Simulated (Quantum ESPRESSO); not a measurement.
# CuO (Cc) in Quantum ESPRESSO: equation of state

Aim: energy against volume of CuO in PBE, for its equilibrium volume and stiffness.

All numbers are computed with Quantum ESPRESSO 7.5; they aren't measurements. Logs are shortened: lines on timing, memory, paths and dates and some standing lists are left out, and cuts for length are marked.

## Step 1: The crystal as given

The structure is monoclinic, space group Cc (No. 9). Conventional cell: a = 4.689 Å, b = 3.427 Å, c = 5.132 Å, α = 90.00°, β = 99.65°, γ = 90.00°. Cu (site symmetry 1) is surrounded by 4 O at 1.91 to 2.02 Å. O (site symmetry 1) is surrounded by 4 Cu at 1.91 to 2.02 Å.

## Step 2: Single point, PBE, 9.55 Å³/atom

Input file pw.in:

```
&CONTROL
  calculation = 'scf'
  prefix = 'pwscf'
  outdir = './tmp'
  pseudo_dir = './pseudo'
  tprnfor = .true.
  tstress = .true.
  disk_io = 'nowf'
/
&SYSTEM
  ibrav = 0
  nat = 4
  ntyp = 2
  ecutwfc = 55
  ecutrho = 440
  nbnd = 25
  occupations = 'smearing'
  smearing = 'fd'
  degauss = 0.00367493
/
&ELECTRONS
  conv_thr = 8d-10
  electron_maxstep = 120
  mixing_beta = 0.5
/
ATOMIC_SPECIES
Cu    63.5460 Cu.paw.z_11.ld1.psl.v1.0.0-low.upf
O     15.9990 O.pbe-n-kjpaw_psl.0.1.UPF
CELL_PARAMETERS angstrom
   2.2967863347   -1.6784226623    0.0000000000
   2.2967863347    1.6784226623    0.0000000000
  -0.8429827377    0.0000000000    4.9561566325
ATOMIC_POSITIONS crystal
Cu     0.0032000000    0.4968000000    0.0000000000
Cu     0.4968000000    0.0032000000    0.5000000000
O      0.5714000000    0.4056000000    0.2537000000
O      0.4056000000    0.5714000000    0.7537000000
K_POINTS automatic
10 10 5 0 0 0
```

Potentials or basis: SSSP 1.3 efficiency PBE.

The run is started by

```
$ OMP_NUM_THREADS=1 mpirun -n 2 pw.x -nk 2 -in pw.in > pw.out
```

pw.out:

```text
This program is part of the open-source Quantum ESPRESSO suite
     for quantum simulation of materials; please cite
         "P. Giannozzi et al., J. Phys.:Condens. Matter 21 395502 (2009);
         "P. Giannozzi et al., J. Phys.:Condens. Matter 29 465901 (2017);
         "P. Giannozzi et al., J. Chem. Phys. 152 154105 (2020);
     in publications or presentations arising from this work. More details at

     file Cu.paw.z_11.ld1.psl.v1.0.0-low.upf: wavefunction(s)  4S 3D renormalized
     file O.pbe-n-kjpaw_psl.0.1.UPF: wavefunction(s)  2P renormalized
     Message from routine setup:
     using ibrav=0 with symmetry is DISCOURAGED, use correct ibrav instead

     K-points division:     npool     =       2
     Subspace diagonalization in iterative solution of the eigenvalue problem:
     a serial algorithm will be used

     G-vector sticks info
     --------------------
     sticks:   dense  smooth     PW     G-vecs:    dense   smooth      PW
     Sum         953     479    155                40143    14241    2543

     Using Slab Decomposition

     bravais-lattice index     =            0
     lattice parameter (alat)  =       5.3757  a.u.
     unit-cell volume          =     257.8657 (a.u.)^3
     number of atoms/cell      =            4
     number of atomic types    =            2
     number of electrons       =        34.00
     number of Kohn-Sham states=           25
     kinetic-energy cutoff     =      55.0000  Ry
     charge density cutoff     =     440.0000  Ry
     scf convergence threshold =      8.0E-10
     mixing beta               =       0.5000
     number of iterations used =            8  plain     mixing
     Exchange-correlation= SLA  PW   PBX  PBC
                           (   1   4   3   4   0   0   0)

     celldm(1)=   5.375708  celldm(2)=   0.000000  celldm(3)=   0.000000
     celldm(4)=   0.000000  celldm(5)=   0.000000  celldm(6)=   0.000000

     crystal axes: (cart. coord. in units of alat)
               a(1) = (   0.807391  -0.590017   0.000000 )
               a(2) = (   0.807391   0.590017   0.000000 )
               a(3) = (  -0.296334   0.000000   1.742241 )

     reciprocal axes: (cart. coord. in units 2 pi/alat)
               b(1) = (  0.619279 -0.847433  0.105332 )
               b(2) = (  0.619279  0.847433  0.105332 )
               b(3) = ( -0.000000  0.000000  0.573973 )

     PseudoPot. # 1 for Cu read from file:
     Cu.paw.z_11.ld1.psl.v1.0.0-low.upf
     Pseudo is Projector augmented-wave + core cor, Zval = 11.0
     Generated using &quot;atomic&quot; code by A. Dal Corso  v.6.3MaX
     Shape of augmentation charge: PSQ
     Using radial grid of 1199 points,  6 beta functions with:
                l(1) =   0
                l(2) =   0
                l(3) =   1
                l(4) =   1
                l(5) =   2
                l(6) =   2
     Q(r) pseudized with 0 coefficients

     PseudoPot. # 2 for O  read from file:
     O.pbe-n-kjpaw_psl.0.1.UPF
     Pseudo is Projector augmented-wave + core cor, Zval =  6.0
     Generated using "atomic" code by A. Dal Corso  v.5.0.99 svn rev. 10869
     Shape of augmentation charge: BESSEL
     Using radial grid of 1095 points,  4 beta functions with:
                l(1) =   0
                l(2) =   0
                l(3) =   1
                l(4) =   1
     Q(r) pseudized with 0 coefficients

     atomic species   valence    mass     pseudopotential
     Cu               11.00    63.54600     Cu( 1.00)
     O                 6.00    15.99900     O ( 1.00)

      2 Sym. Ops. (no inversion) found ( 1 have fractional translation)

   Cartesian axes

     site n.     atom                  positions (alat units)
         1        Cu     tau(   1) = (   0.4036954   0.2912324   0.0000000  )
         2        Cu     tau(   2) = (   0.2555283  -0.2912324   0.8711205  )
         3        O      tau(   3) = (   0.7136408  -0.0978248   0.4420065  )
         4        O      tau(   4) = (   0.5654737   0.0978248   1.3131270  )

     number of k points=   141  Fermi-Dirac smearing, width (Ry)=  0.0037

     Number of k-points >= 100: set verbosity='high' to print them.

     Dense  grid:    40143 G-vectors     FFT dimensions: (  36,  36,  64)

     Smooth grid:    14241 G-vectors     FFT dimensions: (  25,  25,  48)

     Initial potential from superposition of free atoms

     starting charge      33.9995, renormalised to      34.0000
     Starting wfcs are   26 randomized atomic wfcs
     Checking if some PAW data can be deallocated...

     Self-consistent Calculation

     iteration #  1     ecut=    55.00 Ry     beta= 0.50
     Davidson diagonalization with overlap
     ethr =  1.00E-02,  avg # of iterations =  5.0

     total energy              =    -508.89567910 Ry
     estimated scf accuracy    <       1.00398894 Ry

     iteration #  2     ecut=    55.00 Ry     beta= 0.50
     Davidson diagonalization with overlap
     ethr =  2.95E-03,  avg # of iterations =  2.0

     total energy              =    -509.10414647 Ry
     estimated scf accuracy    <       1.73076394 Ry

     iteration #  3     ecut=    55.00 Ry     beta= 0.50
     Davidson diagonalization with overlap
     ethr =  2.95E-03,  avg # of iterations =  2.0

     total energy              =    -509.37367974 Ry
     estimated scf accuracy    <       0.01198404 Ry

     iteration #  4     ecut=    55.00 Ry     beta= 0.50
     Davidson diagonalization with overlap
     ethr =  3.52E-05,  avg # of iterations =  4.0

     total energy              =    -509.37586108 Ry
     estimated scf accuracy    <       0.00209464 Ry

     iteration #  5     ecut=    55.00 Ry     beta= 0.50
     Davidson diagonalization with overlap
     ethr =  6.16E-06,  avg # of iterations =  2.9

     total energy              =    -509.37599724 Ry
     estimated scf accuracy    <       0.00004155 Ry

     iteration #  6     ecut=    55.00 Ry     beta= 0.50
     Davidson diagonalization with overlap
     ethr =  1.22E-07,  avg # of iterations =  4.0

     total energy              =    -509.37601052 Ry
     estimated scf accuracy    <       0.00000534 Ry

     iteration #  7     ecut=    55.00 Ry     beta= 0.50
     Davidson diagonalization with overlap
     ethr =  1.57E-08,  avg # of iterations =  2.0

     total energy              =    -509.37601154 Ry
     estimated scf accuracy    <       0.00000120 Ry

     iteration #  8     ecut=    55.00 Ry     beta= 0.50
     Davidson diagonalization with overlap
     ethr =  3.54E-09,  avg # of iterations =  1.2

     total energy              =    -509.37601170 Ry
     estimated scf accuracy    <       0.00000003 Ry

     iteration #  9     ecut=    55.00 Ry     beta= 0.50
     Davidson diagonalization with overlap
     ethr =  8.11E-11,  avg # of iterations =  3.4

     total energy              =    -509.37601172 Ry
     estimated scf accuracy    <          2.5E-09 Ry

     iteration # 10     ecut=    55.00 Ry     beta= 0.50
     Davidson diagonalization with overlap
     ethr =  7.23E-12,  avg # of iterations =  2.4

     End of self-consistent calculation

     Number of k-points >= 100: set verbosity='high' to print the bands.

     the Fermi energy is    10.9477 ev

!    total energy              =    -509.37601172 Ry
     total all-electron energy =     -6920.829329 Ry
     estimated scf accuracy    <          3.9E-10 Ry
     smearing contrib. (-TS)   =      -0.00134120 Ry
     internal energy E=F+TS    =    -509.37467052 Ry

     The total energy is F=E-TS. E is the sum of the following terms:
     one-electron contribution =     -75.94684969 Ry
     hartree contribution      =      79.60490906 Ry
     xc contribution           =    -104.15206582 Ry
     ewald contribution        =    -210.13155111 Ry
     one-center paw contrib.   =    -198.74911297 Ry

     convergence has been achieved in  10 iterations

     Forces acting on atoms (cartesian axes, Ry/au):

     atom    1 type  1   force =    -0.03104464    0.01833082    0.01242621
     atom    2 type  1   force =    -0.03104464   -0.01833082    0.01242621
     atom    3 type  2   force =     0.03104464    0.00341484   -0.01242621
     atom    4 type  2   force =     0.03104464   -0.00341484   -0.01242621

     Total force =     0.071889     Total SCF correction =     0.000008

     Computing stress (Cartesian axis) and pressure

          total   stress  (Ry/bohr**3)                   (kbar)     P=      188.13
   0.00130764  -0.00000000  -0.00025266          192.36       -0.00      -37.17
  -0.00000000   0.00113794  -0.00000000           -0.00      167.40       -0.00
  -0.00025266  -0.00000000   0.00139115          -37.17       -0.00      204.65

=------------------------------------------------------------------------------=
   JOB DONE.
=------------------------------------------------------------------------------=
```

It took 56 s on 2 MPI ranks of Arm Neoverse V1, shared host; peak memory 0.34 GiB.

Results:

```
Free energy            : -6930.4137 eV
Pressure               : 18.8 GPa
Largest force          : 0.980 eV/Å
Band gap on the k mesh : none (metal or under the smearing width)
```

Caveat: the run has no spin polarisation; semilocal functionals often make such compounds metallic where correlation or magnetic order opens a gap, which also shifts bond lengths.

(Continued in part 2 of 2.)
